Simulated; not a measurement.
MnO2:

```xyz
3
Lattice="1.4284 0.8247 4.5839 -1.4284 0.8247 4.5839 0.0000 -1.6494 4.5839" Properties=species:S:1:pos:R:3 pbc="T T T"
Mn    0.0000    0.0000    0.0000
O     0.0000    0.0000   10.1163
O     0.0000    0.0000    3.6355
```

Measurements of this composition are mostly on another form, of space group No. 136.

Program: an electronic-structure code. Alike in all runs: task band structure; spin collinear, ferromagnetic start; cell as given; k mesh 11 × 11 × 11; smearing fermi-dirac 0.05 eV; basis error allowed 0.002 eV/atom.

Question: Order these runs on this cell by their band gap on the k mesh, lowest first.
A. level PBEsol; potentials or basis all-electron LAPW, inner shells corrected to Dirac's equation; cutoff (eV) 418
B. level LDA; potentials or basis all-electron LAPW, scalar-relativistic; cutoff (eV) 417
C. level r2SCAN; potentials or basis all-electron LAPW, scalar-relativistic; cutoff (eV) 418

Answer: B (0.48 eV), A (0.78 eV), C (1.99 eV).

Caveats: a cell with one magnetic atom can't hold antiferromagnetic order, which such compounds often take.

A k mesh can miss the band edges.

Not every run made on this cell is shown here.

Wall times with 3 atoms in the input: LDA band structure, 14 s on 4 threads of Intel Xeon 6975P-C (Granite Rapids); r2SCAN band structure, 20 s on 4 threads of Intel Xeon 6975P-C (Granite Rapids); PBEsol band structure, 28 s on 4 threads of Arm Neoverse V1. This isn't a like-for-like benchmark. The hosts were shared with other jobs. The program was a development build.
